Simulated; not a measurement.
This run on CuS needs a look.

Contents of input.yaml:

```yaml
crystal:
  lattice:
    - [3.6230013332, 0.0, 0.0]
    - [-1.8115006666, 3.1376111925, 0.0]
    - [0.0, 0.0, 5.320356]
  atoms:
    - { symbol: Cu, position: [0.3333333333, 0.6666666667, 0.984214] }
    - { symbol: S, position: [0.6666666667, 0.3333333333, 0.891646] }
hamiltonian:
  xc: pbe
  pseudopotentials: { kind: paw }
kpoints:
  mp_grid: { grid: [9, 9, 5] }
scf:
  occupations: { method: fermi_dirac, width: 0.05 }
  convergence: { dr2_threshold: 0.0 }
  max_iter: 100
output:
  forces: true
  stress: true
  eigenvalues: true
relax:
  f_tol: 0.01
  max_steps: 40
  cell: { stress_tol: 0.05 }
```

Potentials or basis: built-in PAW.

Launch:

```sh
$ dft run input.yaml --threads 2 --pin off --max-ram 5632MiB --backend cpu --events-out ev --progress --plain --runs-dir out
```

Output:

```text
Error: invalid value for `scf.convergence.dr2_threshold`: must be finite and > 0; got 0 eV
```

Task: How did it end, and where is the flaw?

Result: The input was rejected before any iteration. The input holds a flaw that was put in on purpose: a threshold that can't be met (scf.convergence.dr2_threshold = 0).

Time and hardware: the PBE cell relaxation behind this (2 atoms in its input) lasted 0.02 s of wall time on 2 threads of Arm Neoverse V2. The host was shared with other jobs. The program was a development build.
